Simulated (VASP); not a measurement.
Input of a VASP 6.6.1 run:

INCAR

```
ALGO     = Normal         # electronic algorithm
BPARAM   = 11.95        
CPARAM   = 0.0093       
EDIFF    = 1E-7           # SCF threshold, eV
ENCUT    = 520            # plane-wave cutoff, eV
ISIF     = 2              # what is computed and relaxed
ISMEAR   = -1             # smearing method
ISPIN    = 2              # spin polarisation
IVDW_NL  = 2            
LASPH    = True           # aspherical terms in the spheres
LCHARG   = False          # write CHGCAR
LDAU     = True           # DFT+U
LDAUJ    = 0.5 0        
LDAUL    = 3 -1           # shell
LDAUPRINT= 1            
LDAUTYPE = 1            
LDAUU    = 4 0            # U, eV
LHYPERFINE= True         
LMAXMIX  = 6              # l up to which the mixer works
LMIXTAU  = True         
LORBIT   = 11             # projections on sites
LREAL    = False          # projectors in reciprocal space
LUSE_VDW = True         
LWAVE    = False          # write WAVECAR
MAGMOM   = 2 0            # initial moments
METAGGA  = R2SCAN         # meta-GGA
NELM     = 100            # most SCF steps
PREC     = Accurate       # precision mode
SIGMA    = 0.05           # smearing width, eV
```

File KPOINTS:

```
k-points
0
Gamma
  8 8 8
```

POSCAR

```
PrS
1.0
    0.0000000000      2.8666000000      2.8666000000
    2.8666000000      0.0000000000      2.8666000000
    2.8666000000      2.8666000000      0.0000000000
Pr S
1 1
Direct
    0.0000000000      0.0000000000      0.0000000000
    0.5000000000      0.5000000000      0.5000000000
```

Potentials or basis: VASP PAW PBE potentials, release 64 (Pr, S).

Launch:

```bash
$ cat potpaw_PBE.64/Pr/POTCAR potpaw_PBE.64/S/POTCAR > POTCAR
$ mpirun -np 1 vasp_std > vasp.out
```

(1) Predict the net moment.

(2) Estimate the site moments.

(3) Predict the band gap on the k mesh.

(4) Predict the pressure.

Results:

(1) 2.58 μB per cell.

(2) Pr +2.10; S -0.07 μB.

(3) none (metal or under the smearing width).

(4) -0.5 GPa.

Caveat: the magnetic or orbital state may not be the lowest; the PAW data sets were made with another functional, which shifts forces and pressure a little; spin-orbit coupling is left out, which moves the levels of the heavy elements; pairwise dispersion overbinds metals, which lowers pressure and volume.

Timing: the VASP run behind this (2 atoms in its input) took 7.6 min of wall time on one MPI rank of Intel Xeon 6975P-C (Granite Rapids). The host was shared with other jobs, which can slow a run.
